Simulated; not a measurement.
Crystal: SiOs.

```
Os Si
1.0
     2.93779    0.00000    0.00000
     0.00000    2.93779    0.00000
     0.00000    0.00000    2.93779
Os Si
1 1
Direct
  0.00000 0.00000 0.00000
  0.50000 0.50000 0.50000
```

The cell comes from a database or a generator and needn't be the stable form of this composition.

Program: an electronic-structure code. Alike in all runs: cell as given. Hardware: 2 threads of Arm Neoverse V2 (shared host).

Task: Order these runs on this cell by their wall time, lowest first.
A. task projected density of states; level B3LYP5+D4; potentials or basis NC; spin collinear, program default start; k mesh 5 × 5 × 5; cutoff (eV) 1007; smearing cold 0.005 eV; other keys magnetization = spin_polarized True; scf.occupations.method = cold; …; mesh quality coarse
B. task density of states; level HISS; potentials or basis built-in PAW accurate; spin off; k mesh 6 × 6 × 6; cutoff (eV) 700; smearing fermi-dirac 0.05 eV; mesh quality not flagged
C. task electrostatic potential; level PBEsol; potentials or basis PseudoDojo PBEsol; spin off; k mesh 9 × 9 × 9; cutoff (eV) 1007; smearing tetrahedron; other keys scf.lower_state_search = standard; mesh quality not flagged

Result: C (2 s), A (16 s), B (43 s).

Caveats: some runs use coarse meshes; with tetrahedron occupations forces and stress needn't match the slope of the energy (some runs).

Runs at the PBE level aren't shown here.
